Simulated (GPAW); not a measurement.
A calculation with GPAW 26.7.0 of BeS (ASE script, Cartesian positions):

File run.py:

```python
from ase.filters import FrechetCellFilter
from ase.io import read, write
from ase.optimize import BFGS
from gpaw import GPAW, PW

atoms = read('BeS.xyz')

calc = GPAW(mode=PW(800),
            xc='revPBE',
            kpts={'size': (9, 9, 9), 'gamma': True},
            occupations={'name': 'fermi-dirac', 'width': 0.05},
            nbands=11,
            convergence={'density': 1e-05, 'forces': 0.0001},
            maxiter=150,
            txt='gpaw.txt')
atoms.calc = calc
opt = BFGS(FrechetCellFilter(atoms), trajectory='relax.traj', logfile='-')
done = opt.run(fmax=0.02, steps=60)
calc.write('gs.gpw')
write('result.traj', atoms)
print('Converged:', done)
print('Cell:', atoms.cell.cellpar().round(4))
print('Volume:', round(atoms.get_volume(), 4))
print(atoms.get_scaled_positions().round(5))
```

Contents of BeS.xyz:

```xyz
2
Lattice="0.0000000000 2.4250000000 2.4250000000 2.4250000000 0.0000000000 2.4250000000 2.4250000000 2.4250000000 0.0000000000" Properties=species:S:1:pos:R:3 pbc="T T T"
S      3.6375000000      3.6375000000      3.6375000000
Be     0.0000000000      0.0000000000      0.0000000000
```

Potentials or basis: the program's PAW data sets (release 1.2.1) made for this functional, pw.

Run with:

```sh
$ OMP_NUM_THREADS=1 python run.py
```

Task: Write the same calculation in another form: ASE script, structure typed inline.

Result: As run:

run.py

```python
from ase import Atoms
from ase.filters import FrechetCellFilter
from ase.io import write
from ase.optimize import BFGS
from gpaw import GPAW, PW

atoms = Atoms(['S', 'Be'],
              cell=[[0.0, 2.425, 2.425],
                    [2.425, 0.0, 2.425],
                    [2.425, 2.425, 0.0]],
              scaled_positions=[[0.75, 0.75, 0.75],
                                [0.0, 0.0, 0.0]],
              pbc=True)

calc = GPAW(mode=PW(800),
            xc='revPBE',
            kpts={'size': (9, 9, 9), 'gamma': True},
            occupations={'name': 'fermi-dirac', 'width': 0.05},
            nbands=11,
            convergence={'density': 1e-05, 'forces': 0.0001},
            maxiter=150,
            txt='gpaw.txt')
atoms.calc = calc
opt = BFGS(FrechetCellFilter(atoms), trajectory='relax.traj', logfile='-')
done = opt.run(fmax=0.02, steps=60)
calc.write('gs.gpw')
write('result.traj', atoms)
print('Converged:', done)
print('Cell:', atoms.cell.cellpar().round(4))
print('Volume:', round(atoms.get_volume(), 4))
print(atoms.get_scaled_positions().round(5))
```

Potentials or basis: the program's PAW data sets (release 1.2.1) made for this functional, pw.

Launch:

```console
$ OMP_NUM_THREADS=1 python run.py
```

Both were run:

|  | ASE script, Cartesian positions | ASE script, structure typed inline |
| --- | --- | --- |
| Relaxed volume | 14.87 Å³/atom | 14.87 Å³/atom |
| Relaxed cell | a = 3.478 Å, b = 3.478 Å, c = 3.478 Å, α = 60.00°, β = 60.00°, γ = 60.00° | a = 3.478 Å, b = 3.478 Å, c = 3.478 Å, α = 60.00°, β = 60.00°, γ = 60.00° |
| Space group after relaxing (to 0.05 Å) | F-43m (No. 216) | F-43m (No. 216) |
| Energy gained by relaxing | 8.1 meV/atom | 8.1 meV/atom |
| Ionic steps | 3 | 3 |
| Pressure after relaxing | 0.1 GPa | 0.1 GPa |
| Band gap on the k mesh | 3.37 eV, indirect (least direct gap 5.63 eV) | 3.37 eV, indirect (least direct gap 5.63 eV) |

Keys that steer only the numerical path or the files written may differ.

Caveat: the real-space grid changes only in steps as the cell moves; an odd mesh through Γ misses points on the zone boundary, where band edges often lie.

Of two timed runs behind this (revPBE cell relaxation; inputs of 2 atoms), the shorter took 36 s of wall time and the longer 37 s, on one thread of Arm Neoverse V1. The hosts were shared with other jobs, which can slow a run.
